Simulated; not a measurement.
CdTe: the change of pressure and energy less free atoms with volume scale

All results are calculated. Periodic Kohn-Sham DFT of a crystal at fixed atoms, scaled to volume_scale times the given cell; pressure positive in compression, energy less spherical unpolarised free atoms, largest_vzz the field gradient of largest size among the nuclei.

The cell before it is scaled or strained (space group Cmcm, No. 63):
```
CdTe
1.0
      3.0653    -3.0946     0.0000
      3.0653     3.0946     0.0000
      0.0000     0.0000     6.0907
Cd Te
2 2
Direct
  0.27703 0.72297 0.75000
  0.72297 0.27703 0.25000
  0.76614 0.23386 0.75000
  0.23386 0.76614 0.25000
```

Settings of every row: method all-electron LAPW; functional PBEsol; relativity scalar; k mesh 9x9x6; filling fermi-dirac; smearing width 0.05 eV; basis error target 1 meV/atom; nucleus gaussian.

Atom start moment: 0 on all atoms.

Limits: no spin-orbit coupling on heavy atoms; the cell comes from a prototype or a list of computed structures and needn't be the stable phase.

| row | volume scale | V (Å³/atom) | pressure (GPa) | energy less free atoms (eV/atom) |
| --- | --- | --- | --- | --- |
| 1 | 0.94 | 27.155 | -0.325 | -2.6157 |
| 2 | 0.96 | 27.732 | -1.411 | -2.6125 |
| 3 | 0.98 | 28.31 | ? | ? |
| 4 | 0.99 | 28.599 | -2.803 | -2.601 |
| 5 | 1 | 28.888 | -3.21 | -2.5955 |
| 6 | 1.01 | 29.177 | -3.591 | -2.5894 |
| 7 | 1.02 | 29.466 | -3.949 | -2.5826 |
| 8 | 1.04 | 30.043 | -4.594 | -2.5672 |
| 9 | 1.06 | 30.621 | -5.156 | -2.5495 |

Question: what pressure and energy less free atoms should row 3 give?

Worked fit of pressure. Take u = (V_r/V)^(2/3) − 1 with V_r = 29.032 Å³ an atom, which is twice the finite (Eulerian) strain; such expansions in the strain, on which the Birch-Murnaghan equation of state is built, carry the rest volume and the bulk modulus. The shown rows have u = 0.04557, 0.03101, 0.01007, 0.00332, -0.00332, -0.00984, -0.02256, -0.0349. Least squares give pressure = −3.4034 + 57.484 × u + 213.6 × u² + 160 × u³ GPa; a parabola predicts inner rows, each left out in turn, worse (root mean square 0.0026 against 0.0008 GPa). The rows lie off it by 0.000, 0.000, 0.000, 0.000, 0.001, 0.000, -0.001, 0.000. The withheld row has u = 0.01693, so the fit gives −3.4034 + 57.484 × (0.01693) + 213.6 × (0.01693)² + 160 × (0.01693)³ = -2.368 GPa.

The calculation gave -2.368 GPa. The fit meets it to the printed digit.

Worked fit of energy less free atoms. Take u = (V_r/V)^(2/3) − 1 with V_r = 29.032 Å³ an atom, which is twice the finite (Eulerian) strain; such expansions in the strain, on which the Birch-Murnaghan equation of state is built, carry the rest volume and the bulk modulus. The shown rows have u = 0.04557, 0.03101, 0.01007, 0.00332, -0.00332, -0.00984, -0.02256, -0.0349. Least squares give energy less free atoms = −2.59257 − 0.9248 × u + 8.985 × u² + 3.7 × u³ eV/atom; a parabola predicts inner rows, each left out in turn, worse (root mean square 6.7e-05 against 3.4e-05 eV/atom). All shown rows lie on it to the printed digit. The withheld row has u = 0.01693, so the fit gives −2.59257 − 0.9248 × (0.01693) + 8.985 × (0.01693)² + 3.7 × (0.01693)³ = -2.6056 eV/atom.

The calculation gave -2.6056 eV/atom. The fit meets it to the printed digit.

Cost: 9 timed runs behind this (inputs of 4 atoms) took 49 s to 2.1 min of wall time each (median 62 s), on one thread of Arm Neoverse V1 or Intel Xeon 6975P-C (Granite Rapids). Launch command: `dft run input.yaml --threads 1 --pin off --max-ram 6144MiB --backend cpu --events-out ev --progress --plain --runs-dir out`. The hosts were shared, so the times are rough. The program was a development build.
